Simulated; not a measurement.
Bi2Te2Se:

```xyz
5
Lattice="2.1610 1.2476 10.5856 -2.1610 1.2476 10.5856 0.0000 -2.4953 10.5856" Properties=species:S:1:pos:R:3 pbc="T T T"
Bi    0.0000    0.0000   12.4398
Bi    0.0000    0.0000   19.3169
Te    0.0000    0.0000   24.7831
Te    0.0000    0.0000    6.9736
Se    0.0000    0.0000    0.0000
```

The cell is a database's computed one.

```yaml
Program: an electronic-structure code
Task: relaxation of cell and atoms
Functional: RPBE
Dispersion: D4
Potentials_or_basis: built-in PAW
Cutoff: "420 eV (not typed: the program's choice for these potentials)"
k_mesh: 7 × 7 × 7
Occupations: fermi-dirac, width 0.05 eV
Spin: no spin polarisation
```

At the start: volume 34.25 Å³/atom.

Question: Where does the relaxation end?

Answer: It ends after 7 steps and the volume is 31.03 Å³/atom (-9.4 %); space group R-3m (No. 166, to 0.05 Å).

The path:
```
step  energy change (eV)  largest force (eV/Å)  volume (Å³)
   1              0.0000                0.1741       171.24
   2             -0.1168                0.3088       156.69
   3             -0.1452                0.0528       152.89
   4             -0.1561                0.0658       155.66
   5             -0.1574                0.0167       155.17
   6             -0.1574                0.0013       155.13
   7             -0.1551                0.0016       155.13
```

Final structure:
```yaml
crystal:
  lattice:
    - [2.13286, 1.23141, 9.84400]
    - [-2.13286, 1.23141, 9.84400]
    - [0.00000, -2.46281, 9.84400]
  atoms:
    - { symbol: Bi, position: [0.39514, 0.39514, 0.39514] }
    - { symbol: Bi, position: [0.60486, 0.60486, 0.60486] }
    - { symbol: Te, position: [0.78895, 0.78895, 0.78895] }
    - { symbol: Te, position: [0.21105, 0.21105, 0.21105] }
    - { symbol: Se, position: [0.00000, 0.00000, 0.00000] }
```

Caveat: the plane-wave basis is chosen anew once the cell has moved, so the energies of steps on either side of that aren't comparable; the PAW data sets come from PBE, with cores solved anew for the run's functional, which leaves a small shift of forces and pressure.

The RPBE+D4 cell relaxation behind this (5 atoms in its input) needed 45 s of wall time on 2 threads of Arm Neoverse V2, with a peak memory of 0.63 GiB. Launch command: `dft run input.yaml --threads 2 --pin off --max-ram 5120MiB --backend cpu --events-out ev --progress --plain --runs-dir out`. The host was shared, and the program was a development build.
